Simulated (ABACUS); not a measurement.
# TlBr under changes of volume

One of the cells (37.328 Å³/atom); the others are scaled copies at fixed shape and fractional positions:

```
Tl Br
1.0
     0.00000    3.34204    3.34204
     3.34204    0.00000    3.34204
     3.34204    3.34204    0.00000
Tl Br
1 1
Direct
  0.00000 0.00000 0.00000
  0.50000 0.50000 0.50000
```

The cell comes from a database or a generator and needn't be the stable form of this composition.

* Program: ABACUS 3.10.1
* Functional: PBE
* Potentials or basis: PseudoDojo NC SR 0.4.1 PBE standard
* Cutoff: 830 eV
* Density cutoff: 3320 eV
* Basis: plane waves
* k mesh: 7 × 7 × 7
* Occupations: fermi-dirac, width 0.05 eV
* Spin: no spin polarisation

```tsv
volume (Å³/atom)	energy over the lowest point (meV/atom)	pressure (GPa)	gap on the mesh (eV)
35.088	21.71	2.1	2.26
35.835	13.27	1.5	2.32
36.582	?	?	?
37.328	2.99	0.7	2.44
38.075	0.69	0.3	2.49
38.821	0.00	0.0	2.54
39.568	0.75	-0.3	2.59
```

Task: What does the run at 36.582 Å³/atom give?

Result: Energy over the lowest point 7.11 meV/atom; pressure 1.1 GPa; gap on the mesh 2.38 eV.

Worked out: A Birch-Murnaghan fit of order 3 (a polynomial in V^(-2/3)) to the other rows has its minimum at 38.79 Å³/atom with B0 = V·E''(V) = 16.1 GPa and B' = 5.0. It gives 7.11 meV/atom at 36.582 Å³/atom, against the run's 7.11, and -dE/dV = 1.1 GPa, against 1.1. A straight line through the other rows of the gap, of slope 2.75 eV per unit of ln V (its deformation potential), gives 2.38 eV, against the run's 2.38.

Energies are extrapolated to zero smearing.

Caveats: spin-orbit coupling is left out, which as a rule narrows the gap of such compounds by several tenths of an eV; an odd mesh through Γ misses points on the zone boundary, where band edges often lie.

Time and hardware: 7 timed runs behind this (PBE equation of state; inputs of 2 atoms) took 4.6 to 7.6 s of wall time each (median 5.4 s), on 4 MPI ranks of Intel Xeon Platinum 8488C (Sapphire Rapids). Launch command: `OMP_NUM_THREADS=1 mpirun -np 4 abacus > log`. The hosts were shared with other jobs, which can slow a run.
